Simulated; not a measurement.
**LaTaO4 (Cmc2_1): a single-point run**

Aim: a sound single-point run of LaTaO4 (Cmc2_1). The structure is shown as the input types it.

Method: DFT PBE, scalar-relativistic, plane waves, PAW.

2 further runs of the same task are left out: 2 that didn't finish.

## Step 1: The system as given

Symmetry: Cmc2_1, No. 36, orthorhombic system. Conventional cell: a = 3.969 Å, b = 14.982 Å, c = 5.669 Å, α = 90.00°, β = 90.00°, γ = 90.00°. Around La (site symmetry m) lie 7 O at 2.39 to 2.71 Å. Ta (site symmetry m) is surrounded by 6 O at 1.92 to 2.10 Å. Around O (site symmetry m) lie 1 Ta at 2.08 Å and 3 La at 2.39 to 2.44 Å. O (site symmetry m) has 1 Ta at 1.92 Å and 3 La at 2.55 to 2.71 Å as nearest neighbours. O (site symmetry m) has 2 Ta at 2.00 Å and 1 La at 2.69 Å as nearest neighbours. Around O (site symmetry m) lie 2 Ta at 1.92 to 2.10 Å.

As a file:

```
CELL_PARAMETERS angstrom
1.98469 -7.49092 0.00000
1.98469 7.49092 0.00000
0.00000 0.00000 5.66889
ATOMIC_POSITIONS crystal
La 0.82453 0.17547 0.82977
La 0.17547 0.82453 0.32977
Ta 0.58458 0.41542 0.78111
Ta 0.41542 0.58458 0.28111
O 0.69834 0.30166 0.57165
O 0.30166 0.69834 0.07165
O 0.66346 0.33654 0.04794
O 0.33654 0.66346 0.54794
O 0.08850 0.91150 0.74554
O 0.91150 0.08850 0.24554
O 0.52834 0.47166 0.44198
O 0.47166 0.52834 0.94198
```

## Step 2: Input and run

input.yaml reads:

```yaml
crystal:
  lattice:
    - [1.9846912203, -7.4909237886, 0.0]
    - [1.9846912203, 7.4909237886, 0.0]
    - [0.0, 0.0, 5.6688932121]
  atoms:
    - { symbol: La, position: [0.8245263226, 0.1754736774, 0.8297735888] }
    - { symbol: La, position: [0.1754736774, 0.8245263226, 0.3297735888] }
    - { symbol: Ta, position: [0.5845755208, 0.4154244792, 0.7811135752] }
    - { symbol: Ta, position: [0.4154244792, 0.5845755208, 0.2811135752] }
    - { symbol: O, position: [0.6983404506, 0.3016595494, 0.5716547241] }
    - { symbol: O, position: [0.3016595494, 0.6983404506, 0.0716547241] }
    - { symbol: O, position: [0.66346101, 0.33653899, 0.0479373374] }
    - { symbol: O, position: [0.33653899, 0.66346101, 0.5479373374] }
    - { symbol: O, position: [0.0884980435, 0.9115019565, 0.7455413391] }
    - { symbol: O, position: [0.9115019565, 0.0884980435, 0.2455413391] }
    - { symbol: O, position: [0.528336053, 0.471663947, 0.4419794353] }
    - { symbol: O, position: [0.471663947, 0.528336053, 0.9419794353] }
basis:
  ecutwfc: 420
  ecutrho_ratio: 4
kpoints:
  mp_grid: { grid: [6, 6, 4] }
hamiltonian:
  xc: pbe
scf:
  occupations: { method: gaussian, width: 0.05 }
  convergence: { dr2_threshold: 1.0e-20 }
  max_iter: 100
output:
  forces: true
  stress: true
```

The run is started by

```
> dft run input.yaml --threads 4 --pin off --max-ram 8192MiB --backend cpu --events-out ev --progress --plain --runs-dir out
```

What it wrote:

```text
Warning: RAYON_NUM_THREADS=4 ignored (pool sized by the plan → 4); use --threads N
Engine: dft, aarch64-unknown-linux-gnu
Pseudopotentials: kind: paw
Pseudopotential: La, paw, valence charge 11, recommended cutoff 420 eV (normal), La.paw
Pseudopotential: Ta, paw, valence charge 13, recommended cutoff 420 eV (normal), Ta.paw
Pseudopotential: O, paw, valence charge 6, recommended cutoff 420 eV (normal), O.paw
Functional definition: PBE
  parameter kappa = 0.804
  parameter beta = 0.06672455060314922
  exchange = pbe_x(kappa = kappa, mu = beta*pi^2/3)
  correlation = pbe_c(beta = beta)
Crystal: 12 atoms, lattice volume = 168.561 Å³
Basis set: ecut = 420 eV, 3281 PW (Γ), exchange–correlation on 108×108×80 points (8 copies of the dense FFT grid, shifted against one another)
Bands: 60, of which v1, the nominal top of the filled ones, is band 48 counted from 1 (47 counted from 0)
Symmetry: 4 space group operations
Space group: Cmc21 (ITA 36), of the structure as read, at distance tolerance 5.5e-5 Å
k-points: 39 of 144 (time reversal used)
Non-local potential: La, projectors of the file, l = 0: 3, l = 1: 2, l = 2: 2, l = 3: 3
Non-local potential: Ta, projectors of the file, l = 0: 3, l = 1: 2, l = 2: 2, l = 3: 1
Non-local potential: O, projectors of the file, l = 0: 2, l = 1: 2, l = 2: 1
PAW form: soft (Blöchl's): semilocal exchange-correlation on the pseudo side does not see the compensation charge
PAW one-centre angular grid: La, 590 points (default); XC on 64 Gauss nodes
PAW one-centre angular grid: Ta, 590 points (default); XC on 64 Gauss nodes
PAW one-centre angular grid: O, 110 points (default); XC on 64 Gauss nodes
Initial density: superposition of atomic densities (neutral atoms: chi_scale 0, normalization atom), corrected by the library's trained network
Initial wavefunctions: pseudopotential atomic-orbital guess
Functional: x = pbe(κ = 0.804, μ = 0.2195149727645171), c = pbe(β = 0.06672455060314922)
SCF iter   1: F=—  HF=-36923.150104 eV  |F-HF|=—  |Δ(HF+E_count)|=         —  Δρ=2.40e-3  dr2=7.47e-3  ethr=1.77e-3  ⟨swp⟩=5.0  Hψ=9042  notcnv=0
preconditioner: auto → Resta (q_TF=auto, 2.484 Å⁻¹)  ε∞=5.6  [insulator: Δε(μ)=3.455 eV  Ē_g=11.621 eV  σ=0.050 eV  W_gap=1.00  n_scr=44 (ndim 8)  ℏωp=24.9 eV  f_vac=0.048  D(μ)=0.00/eV (n_scr^D=0)  ε∞_Penn≈5.6]
SCF iter   2: F=—  HF=-36923.152437 eV  |F-HF|=—  |Δ(HF+E_count)|=   2.33e-3  Δρ=1.27e-3  dr2=1.62e-3  ethr=7.78e-6  ⟨swp⟩=2.7  Hψ=4859  notcnv=0  defer=80
SCF iter   3: F=—  HF=-36923.153482 eV  |F-HF|=—  |Δ(HF+E_count)|=   1.04e-3  Δρ=6.17e-4  dr2=5.41e-4  ethr=1.69e-6  ⟨swp⟩=2.0  Hψ=3323  notcnv=0  defer=56
automatic band count: iteration 3 solves 58 bands in place of 60: the levels show a gap, and the empty bands left out lie too high to hold charge; the band table lists the bands solved (type scf.n_extra_bands for more)
SCF iter   4: F=—  HF=-36923.153801 eV  |F-HF|=—  |Δ(HF+E_count)|=   3.19e-4  Δρ=1.12e-4  dr2=1.70e-5  ethr=5.64e-7  ⟨swp⟩=2.0  Hψ=3255  notcnv=0  defer=56
SCF iter   5: F=—  HF=-36923.153830 eV  |F-HF|=—  |Δ(HF+E_count)|=   2.87e-5  Δρ=8.91e-5  dr2=1.09e-5  ethr=1.77e-8  ⟨swp⟩=2.0  Hψ=3786  notcnv=0  defer=56
SCF iter   6: F=—  HF=-36923.153827 eV  |F-HF|=—  |Δ(HF+E_count)|=   2.71e-6  Δρ=1.77e-5  dr2=4.41e-7  ethr=1.14e-8  ⟨swp⟩=2.0  Hψ=3494  notcnv=0  defer=56
SCF iter   7: F=—  HF=-36923.154002 eV  |F-HF|=—  |Δ(HF+E_count)|=   1.75e-4  Δρ=5.43e-6  dr2=5.43e-8  ethr=4.60e-10  ⟨swp⟩=2.0  Hψ=3712  notcnv=0  defer=56
SCF iter   8: F=—  HF=-36923.154002 eV  |F-HF|=—  |Δ(HF+E_count)|=   7.87e-8  Δρ=2.69e-6  dr2=1.08e-8  ethr=5.65e-11  ⟨swp⟩=2.0  Hψ=3580  notcnv=0  defer=56
SCF iter   9: F=—  HF=-36923.154002 eV  |F-HF|=—  |Δ(HF+E_count)|=   4.53e-9  Δρ=2.15e-6  dr2=6.58e-9  ethr=1.13e-11  ⟨swp⟩=2.0  Hψ=3590  notcnv=0  defer=56
SCF iter  10: F=—  HF=-36923.154002 eV  |F-HF|=—  |Δ(HF+E_count)|=  1.75e-10  Δρ=5.93e-7  dr2=5.87e-10  ethr=6.86e-12  ⟨swp⟩=2.0  Hψ=2996  notcnv=0  defer=56
SCF iter  11: F=—  HF=-36923.154002 eV  |F-HF|=—  |Δ(HF+E_count)|=  2.91e-10  Δρ=1.70e-7  dr2=4.88e-11  ethr=6.11e-13 (applied; sched 1.00e-12)  ⟨swp⟩=2.0  Hψ=3341  notcnv=0  defer=143
SCF iter  12: F=—  HF=-36923.154002 eV  |F-HF|=—  |Δ(HF+E_count)|=  2.91e-11  Δρ=1.12e-7  dr2=1.74e-11  ethr=5.08e-14 (applied; sched 1.00e-12)  ⟨swp⟩=2.0  Hψ=3698  notcnv=0  defer=154
SCF iter  13: F=—  HF=-36923.154002 eV  |F-HF|=—  |Δ(HF+E_count)|=  1.46e-11  Δρ=1.30e-8  dr2=2.89e-13  ethr=1.81e-14 (applied; sched 1.00e-12)  ⟨swp⟩=2.0  Hψ=3399  notcnv=0  defer=154
SCF iter  14: F=—  HF=-36923.154002 eV  |F-HF|=—  |Δ(HF+E_count)|=  7.28e-12  Δρ=8.00e-9  dr2=1.10e-13  ethr=3.01e-16 (applied; sched 1.00e-12)  ⟨swp⟩=2.0  Hψ=3929  notcnv=0  defer=154
SCF iter  15: F=—  HF=-36923.154002 eV  |F-HF|=—  |Δ(HF+E_count)|=  7.28e-12  Δρ=4.40e-9  dr2=2.80e-14  ethr=1.15e-16 (applied; sched 1.00e-12)  ⟨swp⟩=2.0  Hψ=3578  notcnv=0  defer=154
SCF iter  16: F=—  HF=-36923.154002 eV  |F-HF|=—  |Δ(HF+E_count)|=    0.00e0  Δρ=1.41e-9  dr2=3.80e-15  ethr=2.92e-17 (applied; sched 1.00e-12)  ⟨swp⟩=2.0  Hψ=3610  notcnv=0  defer=154
SCF iter  17: F=—  HF=-36923.154002 eV  |F-HF|=—  |Δ(HF+E_count)|=  2.18e-11  Δρ=5.60e-10  dr2=5.00e-16  ethr=3.96e-18 (applied; sched 1.00e-12)  ⟨swp⟩=2.0  Hψ=3662  notcnv=0  defer=154
SCF iter  18: F=—  HF=-36923.154002 eV  |F-HF|=—  |Δ(HF+E_count)|=  2.18e-11  Δρ=1.61e-10  dr2=5.94e-17  ethr=9.19e-19 (applied; sched 1.00e-12)  ⟨swp⟩=2.1  Hψ=3116  notcnv=0  defer=154
SCF iter  19: F=—  HF=-36923.154002 eV  |F-HF|=—  |Δ(HF+E_count)|=  7.28e-12  Δρ=7.06e-11  dr2=8.92e-18  ethr=9.19e-19 (applied; sched 1.00e-12)  ⟨swp⟩=1.0  Hψ=2108  notcnv=0  defer=154
SCF iter  20: F=—  HF=-36923.154002 eV  |F-HF|=—  |Δ(HF+E_count)|=    0.00e0  Δρ=2.58e-11  dr2=1.29e-18  ethr=9.19e-19 (applied; sched 1.00e-12)  ⟨swp⟩=1.0  Hψ=2108  notcnv=0  defer=154
SCF iter  21: F=—  HF=-36923.154002 eV  |F-HF|=—  |Δ(HF+E_count)|=  7.28e-12  Δρ=7.98e-12  dr2=1.41e-19  ethr=9.19e-19 (applied; sched 1.00e-12)  ⟨swp⟩=1.0  Hψ=2108  notcnv=0  defer=154
SCF iter  22: F=—  HF=-36923.154002 eV  |F-HF|=—  |Δ(HF+E_count)|=    0.00e0  Δρ=6.25e-12  dr2=5.71e-20  ethr=9.19e-19 (applied; sched 1.00e-12)  ⟨swp⟩=1.0  Hψ=2108  notcnv=0  defer=154
SCF iter  23: F=-36923.154002 eV  HF=-36923.154002 eV  |F-HF|=2.18e-11  |Δ(HF+E_count)|=  1.46e-11  Δρ=1.35e-12  dr2=3.25e-21  ethr=1.00e-12  ⟨swp⟩=1.0  Hψ=4526  notcnv=0
SCF 1 converged in 23 iterations: F = -36923.154002 eV  dr2 = 3.25e-21
SCF converged after 23 iterations
Free energy (F): -36923.154002 eV
Harris-Foulkes:  -36923.154002 eV  (|F-HF|=2.18e-11)
Internal energy: -36923.154002 eV  (E = F + TS)
E sigma→0 (E₀):  -36923.154002 eV
Fermi energy:    10.837593 eV
--- Per-component energies (eV) ---
  E_band       = -443.973016
  E_kinetic    = 2511.274009
  E_local      = -5343.586794  (includes V_loc(G=0)·N_el)
  E_nonlocal   = 604.523674
  E_hartree    = 1940.851132
  E_xc         = -1306.399505
  E_vxc        = -1456.757008  (∫ρ·V_xc dr)
  E_paw        = -28892.422990  (= ΣΔE_a)
  E_vpaw       = -641.149056  (= ΣTr[D̂ρ^β])
  E_aug_tail   = 0.019895  (compensation charges beyond the density's cutoff)
  E_ewald      = -6437.413422
  E_smearing   = -0.000000  (= −TS)
  E_closure    = -0.000000  (closes the sum)
  Σ components = -36923.154002   (vs F -36923.154002, Δ=0.00e0)
--- Forces (eV/Å), atoms counted from 1 ---
  atom   1  La     0.00000000    -0.00132838    -0.00113399
  atom   2  La     0.00000000     0.00132838    -0.00113399
  atom   3  Ta     0.00000000     0.00524237     0.00100325
  atom   4  Ta     0.00000000    -0.00524237     0.00100325
  atom   5  O      0.00000000    -0.00141027     0.00079211
  atom   6  O      0.00000000     0.00141027     0.00079211
  atom   7  O      0.00000000    -0.00037745     0.00006775
  atom   8  O      0.00000000     0.00037745     0.00006775
  atom   9  O      0.00000000    -0.00079839    -0.00031052
  atom  10  O      0.00000000     0.00079839    -0.00031052
  atom  11  O      0.00000000     0.00089662    -0.00041867
  atom  12  O      0.00000000    -0.00089662    -0.00041867
  max |Σ_I F_I| component: 1.27e-7 eV/Å
--- Stress (GPa, compression-positive) ---
        0.001274       0.000000       0.000000
        0.000000       0.017923       0.000000
        0.000000       0.000000      -0.004785
  P = ⅓ Tr σ = 0.0048 GPa (0.048 kbar)
```

Wall time 19 s (4 threads of Arm Neoverse V2, shared host); peak memory 0.71 GiB.

## Step 3: A second look at the input

This run ends as converged. That alone doesn't make the input a sound one.

In the input, scf.convergence.dr2_threshold is 1.0e-20. The risk: threshold needlessly tight. Once met, so tight a threshold does no harm; it costs cycles.

Run again and compare: delete scf.convergence.dr2_threshold (the default then holds).

## Step 4: Second run, to compare

Besides the cure, the input differs in scf.max_iter, kpoints.band_path, scf.n_extra_bands, output requests.

input.yaml, as its differences from that of step 2:

```diff
@@ -23,2 +23,9 @@
   mp_grid: { grid: [6, 6, 4] }
+  band_path:
+    path:
+      - [[0.0, 0.0, 0.0], [-0.5, 0.5, 0.0], [-0.26754911, 0.73245089, 0.0]]
+      - [[0.26754911, 0.26754911, 0.0], [0.0, 0.0, 0.0], [0.0, 0.0, 0.5], [0.26754911, 0.26754911, 0.5]]
+      - [[-0.26754911, 0.73245089, 0.5], [-0.5, 0.5, 0.5], [-0.5, 0.5, 0.0]]
+      - [[0.0, 0.0, 0.0], [0.0, 0.5, 0.0], [0.0, 0.5, 0.5], [0.0, 0.0, 0.5], [-0.5, 0.5, 0.5]]
+    npoints: 10
 hamiltonian:
@@ -27,4 +34,3 @@
   occupations: { method: gaussian, width: 0.05 }
-  convergence: { dr2_threshold: 1.0e-20 }
-  max_iter: 100
+  n_extra_bands: 37
 output:
@@ -32 +38,10 @@
   stress: true
+  eigenvalues: true
+  populations: true
+  hubbard: { sites: [{ species: La, l: f }] }
+  dos: { projected: true, de: 0.02, nscf_kmesh: { grid: [9, 9, 6] } }
+  bader: false
+  write_density: true
+  write_potential: true
+  elf: true
+  volumetric_format: npy
```

The run is started by

```
> dft run input.yaml --threads 4 --pin off --max-ram 8192MiB --backend cpu --events-out ev --progress --plain --runs-dir out
```

The main lines of its log:

```text
[...]
Basis set: ecut = 420 eV, 3281 PW (Γ), exchange–correlation on 108×108×80 points (8 copies of the dense FFT grid, shifted against one another)
[...]
k-points: 39 of 144 (time reversal used)
[...]
SCF iter   1: F=—  HF=-36923.150334 eV  |F-HF|=—  |Δ(HF+E_count)|=         —  Δρ=2.41e-3  dr2=7.77e-3  ethr=1.77e-3  ⟨swp⟩=5.4  Hψ=13417  notcnv=0  defer=319
preconditioner: auto → Resta (q_TF=auto, 2.484 Å⁻¹)  ε∞=4.4  [insulator: Δε(μ)=3.455 eV  Ē_g=13.513 eV  σ=0.050 eV  W_gap=1.00  n_scr=44 (ndim 8)  ℏωp=24.9 eV  f_vac=0.048  D(μ)=0.00/eV (n_scr^D=0)  ε∞_Penn≈4.4]
SCF iter   2: F=—  HF=-36923.152434 eV  |F-HF|=—  |Δ(HF+E_count)|=   2.10e-3  Δρ=1.29e-3  dr2=1.56e-3  ethr=8.09e-6  ⟨swp⟩=2.0  Hψ=5621  notcnv=0  defer=447
[...]
SCF iter   6: F=—  HF=-36923.154001 eV  |F-HF|=—  |Δ(HF+E_count)|=   1.36e-6  Δρ=1.84e-5  dr2=4.25e-7  ethr=1.28e-8  ⟨swp⟩=2.0  Hψ=3502  notcnv=0  defer=447
SCF iter   7: F=-36923.154002 eV  HF=-36923.154002 eV  |F-HF|=3.10e-9  |Δ(HF+E_count)|=   6.16e-7  Δρ=5.97e-6  dr2=5.83e-8  ethr=1.04e-10  ⟨swp⟩=14.2  Hψ=24235  notcnv=0
[...]
SCF converged after 7 iterations
Free energy (F): -36923.154002 eV
[...]
E sigma→0 (E₀):  -36923.154002 eV
Fermi energy:    10.837601 eV
[...]
  P = ⅓ Tr σ = 0.0050 GPa (0.050 kbar)
[...]
```

Wall time 83 s (4 threads of Arm Neoverse V2, shared host); peak memory 1.4 GiB.

Axes a, b and c in the maps are those of this run's conventional cell (a, b, c = 3.969, 14.982, 5.669 Å).

Density in a lattice plane of the grid's cell (edges 14.98 and 5.67 Å, at 0.000 of the third edge), which holds La and Ta and O.

Values in e/Å³, 6 rows by 12 columns:
```
0.05 0.16 1.40 0.48 0.31 4.29 1.24 0.27 0.09 0.04 0.10 2.99
0.05 0.04 0.97 0.54 1.37 2.90 0.16 0.08 1.45 0.05 0.12 3.62
0.02 0.05 0.03 0.51 1.79 0.58 2.62 0.28 5.88 0.17 0.84 0.10
0.05 3.00 0.10 0.04 0.09 0.27 1.24 4.27 0.31 0.48 1.40 0.16
0.05 3.60 0.12 0.05 1.44 0.08 0.16 2.89 1.37 0.54 0.97 0.04
0.02 0.10 0.84 0.17 5.89 0.28 2.62 0.59 1.78 0.51 0.03 0.05
```
Columns run along the first of these edges and rows up along the second, over one cell in 12 and 6 even steps from the bottom left corner. Atoms in the plane (fractional): La at (0.18, 0.83), La at (0.82, 0.33), Ta at (0.42, 0.78), Ta at (0.58, 0.28), O at (0.30, 0.57), O at (0.70, 0.07), O at (0.34, 0.05), O at (0.66, 0.55), O at (0.91, 0.75), O at (0.09, 0.25), O at (0.47, 0.44), O at (0.53, 0.94).

ELF in the same plane.

Values, 6 rows by 12 columns:
```
0.10 0.37 0.03 0.51 0.17 0.38 0.69 0.52 0.07 0.07 0.28 0.78
0.20 0.06 0.84 0.41 0.72 0.69 0.11 0.09 0.82 0.09 0.21 0.76
0.01 0.14 0.01 0.75 0.80 0.61 0.80 0.15 0.56 0.08 0.82 0.06
0.10 0.79 0.28 0.07 0.07 0.52 0.69 0.38 0.17 0.51 0.03 0.37
0.20 0.76 0.21 0.09 0.82 0.09 0.11 0.69 0.72 0.41 0.84 0.06
0.01 0.06 0.83 0.08 0.57 0.16 0.80 0.61 0.80 0.75 0.01 0.14
```
Columns run along the first of these edges and rows up along the second, over one cell in 12 and 6 even steps from the bottom left corner. Atoms in the plane (fractional): La at (0.18, 0.83), La at (0.82, 0.33), Ta at (0.42, 0.78), Ta at (0.58, 0.28), O at (0.30, 0.57), O at (0.70, 0.07), O at (0.34, 0.05), O at (0.66, 0.55), O at (0.91, 0.75), O at (0.09, 0.25), O at (0.47, 0.44), O at (0.53, 0.94).

Both are smooth fields of the valence electrons: close to the nuclei they are not physical.

The highest ELF values outside the cores: 0.84 beside O, off the lines to its neighbours, 0.6 Å from O; 0.84 in the shell around O, 0.6 Å from O.

| run | ending | energy change | pressure (GPa) | gap (eV) | force (eV/Å) | cycles | time |
| --- | --- | --- | --- | --- | --- | --- | --- |
| first try | converged | 0.0 meV/atom | 0.0 | 3.48 | 0.01 | 23 | 19 s |
| second try | converged | 0 | 0.0 | 3.48 | 0.01 | 7 | 83 s |

## Step 5: Outcome

```
                           quantity                     value
                          first try  converged, 23 SCF cycles
                 setting under test     dr2_threshold 1.0e-20
                         second try   converged, 7 SCF cycles
energy (zero set by the potentials)            -36923.1540 eV
                           pressure                  0.00 GPa
                    gap on the mesh                   3.48 eV
                      largest force                0.005 eV/Å
```

In words: Both runs end at the same energy: the doubtful setting did not spoil the result here, but it cost 23 cycles against 7. The largest force in the second run is 0.005 eV/Å, so the atoms are close to their relaxed places. The gap of the reference lacks spin-orbit coupling, though the cell holds La and Ta.
